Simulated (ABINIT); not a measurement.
# NbCo2: single point with PBE

Crystal: NbCo2.

```
Nb Co
1.0
     0.00000    3.38700    3.38700
     3.38700    0.00000    3.38700
     3.38700    3.38700    0.00000
Nb Co
2 4
Direct
  0.75000 0.75000 0.75000
  0.50000 0.50000 0.50000
  0.12500 0.62500 0.12500
  0.12500 0.12500 0.62500
  0.62500 0.12500 0.12500
  0.12500 0.12500 0.12500
```

```json
{
 "Program": "ABINIT 10.8.3 (patched build)",
 "Task": "single point",
 "Functional": "PBE",
 "Potentials or basis": "JTH PAW PBE v2.0",
 "Cutoff": "707 eV",
 "k mesh": "7 × 7 × 7",
 "Occupations": "fermi-dirac, width 0.05 eV",
 "Spin": "collinear spin, ferromagnetic start",
 "Starting moments": "[0.0, 0.0, 5.0, 5.0, 5.0, 5.0] μB",
 "Fine-grid cutoff": "1306.15 eV"
}
```

| Quantity | Value |
| --- | --- |
| Pressure | -4.3 GPa |
| Band gap on the k mesh | none (metal or under the smearing width) |
| Net moment | 1.04 μB per cell |
| Site moments | Nb -0.03; Co +0.29 μB |
| Valence electrons inside the program's atomic spheres | Nb 10.05; Co 15.62 |

Levels at points of the mesh, in eV from the Fermi level:
Spin up:
| k point | band 46 | band 47 | band 48 | band 49 | band 50 | band 51 |
| --- | --- | --- | --- | --- | --- | --- |
| (0.00, 0.00, 0.00) | -0.78 | -0.78 | 0.53 | 0.53 | 0.53 | 0.70 |
Spin down:
```csv
k point,band 45,band 46,band 47,band 48,band 49,band 50
"(0.00, 0.00, 0.00)",-0.46,-0.46,-0.46,0.80,0.80,0.80
```

Wall time 4.5 min on 4 MPI ranks on Arm Neoverse V2 (shared host), peak memory 1 GiB a rank.

Caveat: the moment fell far below its start of 5 μB, so a state of higher moment may lie lower in energy.
